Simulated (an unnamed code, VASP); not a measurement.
**Al3Cu: VASP beside the unnamed code**

```
CELL_PARAMETERS angstrom
2.75565 0.00686 0.01214
0.00686 2.82830 0.00470
0.03283 0.01272 7.58822
ATOMIC_POSITIONS crystal
Al 0.97711 0.97777 0.49685
Al 0.48303 0.48989 0.23826
Al 0.47609 0.53850 0.76707
Cu 0.00950 0.01290 0.00658
```

Change from the starting cell: kmesh displaced: [4, 4, 2] Gamma-centred.

Alike in both runs: task single point; functional PBEsol; k mesh 4 × 4 × 2; occupations gaussian, width 0.1 eV; no spin polarisation.

|  | VASP | unnamed code |
| --- | --- | --- |
| version | VASP 6.6.1 | unnamed code |
| potentials or method | VASP PAW PBE potentials, release 64 (Al, Cu) | scalar-relativistic, plane waves, PAW |
| plane-wave cutoff (eV) | 520 | 420 |
| valence electrons in the cell | 20 | 28 |

|  | VASP | unnamed code | unnamed code less VASP |
| --- | --- | --- | --- |
| gap on the k mesh at the Fermi level (eV) | none | none | - |
| pressure (GPa) | -0.6 | -0.8 | -0.23 |
| largest component of the traceless stress (GPa) | 5.92 | 5.90 | -0.025 |
| rms of the force components (eV/Å) | 0.123 | 0.120 | -0.0028 |

Atom by atom the forces differ by 0.012 eV/Å (rms over components). A gap of «none» marks a metal or a gap that the smearing closes. The two sets of potentials don't hold the same shells in valence.

Caveats: the k mesh is coarse (spacing up to 0.57 Å⁻¹), so the values aren't converged; the PAW data sets were made with another functional, which shifts forces and pressure a little (VASP).

Time and hardware:

- unnamed code: 3.5 s of wall time on 1 thread of an Intel Xeon Platinum 8259CL (Skylake/Cascade Lake), started by `dft run input.yaml --threads 1 --pin off --max-ram 2560MiB --backend cpu --events-out ev --progress --plain --runs-dir out`.

Each run was timed once on a shared host, so it is rough. A time includes anything else that the run computed. The unnamed code was a development build.
